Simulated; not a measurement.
## Defect calculation, host AlAs

Level of theory: DFT PBE, scalar-relativistic, plane waves, PAW. Settings: 420 eV cutoff, 2×2×2 k-mesh, shifted by half a step, Gaussian smearing of 0.01 eV, collinear spin in charge +1, -1 alone.

Host crystal, relaxed:

```
Al As
1.0
     0.00000    2.86396    2.86396
     2.86396    0.00000    2.86396
     2.86396    2.86396    0.00000
Al As
1 1
Direct
  0.00000 0.00000 0.00000
  0.75000 0.75000 0.75000
```

Supercell of 32 atoms, rows in host cell vectors: 1 -3 1; 1 1 -3; 1 1 1. Atoms relax at the host's cell from a start displaced at random by 0.05 Å near the defect, so other minima may exist. The cell is small, so energies carry finite-size errors of tenths of an eV. The host's Kohn–Sham gap is 1.50 eV. Atoms are taken from and returned to the elements' standard states. Charged cells are corrected for image charges with the computed static dielectric tensor (mean 11.6) and aligned with the host's potential at far atoms (alignment terms reach 0.25 eV; the program doubts the alignment in some charges, where it is up to 0.25 eV). No band-filling term is added, and the Fermi level counts from the host's valence band top.

Spin-orbit coupling is left out, which matters for the bands and energies of heavy elements.

The defect is a foreign atom on an As site at (0.750, 0.750, 0.750) of the host cell.

| charge | E_f at the valence band top (eV) | over the neutral state (eV) | moment (μB) | largest move (Å) | atoms near the site |
| --- | --- | --- | --- | --- | --- |
| +1 | 1.82 | 0.25 | 0.50 | 0.24 | 3 Al at 2.71 Å, 1 Al at 2.73 Å |
| 0 | 1.57 | 0.00 | 0.00 | 0.19 | 4 Al at 2.67 Å |
| -1 | 3.46 | 1.89 | 0.50 | 0.20 | 4 Al at 2.68 Å |

Among the charges computed the stable one is 0 at the valence band top and stays so across the gap. In charge +1, -1 the extra carrier would gain by moving to a band edge of the host, so it isn't bound in the gap. In charge +1, -1 the cell has partly filled bands: a level of the defect may be part filled, the carrier may sit in the host's bands, or levels may cross between the k points, so transitions that involve it are doubtful. Fractional moments come from partly filled bands of the small cell.

Problem. Which element is it? Judge by the nearest distance in charge 0 and covalent radii.
A. H
B. Si
C. Bi
D. Sc
E. Cs

Solution. C. The nearest neighbour is Al at 2.67 Å, and the summed covalent radii with Al are 2.69 Å for Bi, 3.65 Å for Cs, 1.52 Å for H, 2.91 Å for Sc, 2.32 Å for Si, so Bi fits best. Bonds can miss such sums by a tenth of an ångström or more.

Cost: 7 of the runs behind this took 1.9 s to 7.3 min of wall time each (median 23 s), on 1 to 4 threads of Arm Neoverse V1 (where recorded). Among them: PBE single point, 13 s on 4 threads; PBE relaxation (3 runs), 2 to 7.3 min each on 4 threads. Launch command of the longest: `dft run input.yaml --threads 4 --pin off --max-ram 10240MiB --backend cpu --events-out ev --progress --plain --runs-dir out`. The times give a sense of scale, and aren't a controlled comparison. Some machines were shared with other jobs. The program was a development build.
